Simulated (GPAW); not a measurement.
Input of a GPAW 26.7.0 run:

File run.py:

```python
from ase import Atoms
from ase.dft.bandgap import bandgap
from ase.io import write
from ase.units import GPa
from gpaw import GPAW, PW

atoms = Atoms(['Hg', 'S'],
              cell=[[0.0, 2.92585, 2.92585],
                    [2.92585, 0.0, 2.92585],
                    [2.92585, 2.92585, 0.0]],
              scaled_positions=[[0.0, 0.0, 0.0],
                                [0.75, 0.75, 0.75]],
              pbc=True)

calc = GPAW(mode=PW(500),
            xc='LDA',
            kpts={'size': (6, 6, 6), 'gamma': True},
            occupations={'name': 'fermi-dirac', 'width': 0.05},
            nbands=18,
            maxiter=120,
            txt='gpaw.txt')
atoms.calc = calc
energy = atoms.get_potential_energy()
forces = atoms.get_forces()
stress = atoms.get_stress()
calc.write('gs.gpw')
write('result.traj', atoms)
print(f'Energy: {energy:.6f} eV')
print('Forces (eV/A):')
print(forces.round(4))
print('Stress (GPa):', (stress / GPa).round(3))
print('Fermi level:', round(calc.get_fermi_level(), 4), 'eV')
print(f'Gap: {bandgap(calc)[0]:.4f} eV, direct: {bandgap(calc, direct=True)[0]:.4f} eV')
```

Potentials or basis: the program's PAW data sets (release 1.2.1) made for this functional, pw.

Command:

```console
$ OMP_NUM_THREADS=1 python run.py
```

Predict the pressure.

-0.9 GPa.

What does it give for the band gap on the k mesh?

None (metal or under the smearing width).

Caveat: the cutoff is short for stress and forces, so pressures can be off by a GPa or more. Spin-orbit coupling is left out, which matters for the levels of Hg.

Time and hardware: a run of the LDA single point behind this (2 atoms in its input) took 10 s (wall time) on one thread of Arm Neoverse V1. The host was shared, so the time is rough.
